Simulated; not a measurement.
## Li₂O: elastic constants from stress and strain

```xyz
3
Lattice="0.0000 2.3095 2.3095 2.3095 0.0000 2.3095 2.3095 2.3095 0.0000" Properties=species:S:1:pos:R:3 pbc="T T T"
Li    1.1547    1.1547    1.1547
Li    3.4642    3.4642    3.4642
O     0.0000    0.0000    0.0000
```

Atoms are numbered in the order listed.

The conventional cell has a = 4.619 Å, b = 4.619 Å, c = 4.619 Å, α = 90.00°, β = 90.00°, γ = 90.00°. Li (atom 1) has 4 O at 2.00 Å as nearest neighbours. O (atom 3) is surrounded by 8 Li at 2.00 Å.

The cell is COD entry 1011372, as deposited and not checked against the literature; nothing was relaxed.

Method: DFT, PBEsol, all-electron LAPW, scalar-relativistic.

The runs use a Γ-centred 9×9×9 k mesh, Fermi–Dirac smearing of 0.03 eV, basis error target 0.5 meV/atom, no spin polarisation.

The unstrained cell is at -2.13 GPa. Large strains and very small stresses are left out. Each strain is applied once, with fractional coordinates held (clamped ions), and σ below is the change of stress, positive in tension. One finite strain gives stress–strain coefficients at this pressure with an error of the order of the strain times third-order constants, a few per cent for each per cent of strain.

**Question.** Estimate the stiffness probed by this change, and the stress that it gives: equal xy, yz and zx engineering shear strains of -1 %.

**Answer.** σxy = -0.55 GPa and γxy = 2εxy = -0.0100, so C44 (clamped ions) = σxy/γxy = 55 GPa.

**Question.** With equal xy, yz and zx engineering shear strains of +1 %, the run gives σxy = 0.53 GPa and γxy = 2εxy = 0.0100. Which stiffness follows?

**Answer.** C44 (clamped ions) = σxy/γxy = 53 GPa.

Cost: 3 timed runs behind this (inputs of 3 atoms) took 6.7 to 13 s of wall time each, on one thread of Arm Neoverse V1 or Arm Neoverse V2. Launch command: `dft run input.yaml --threads 1 --pin off --max-ram 4096MiB --backend cpu --events-out ev --progress --plain --runs-dir out`. The hosts were shared with other jobs. The program was a development build.
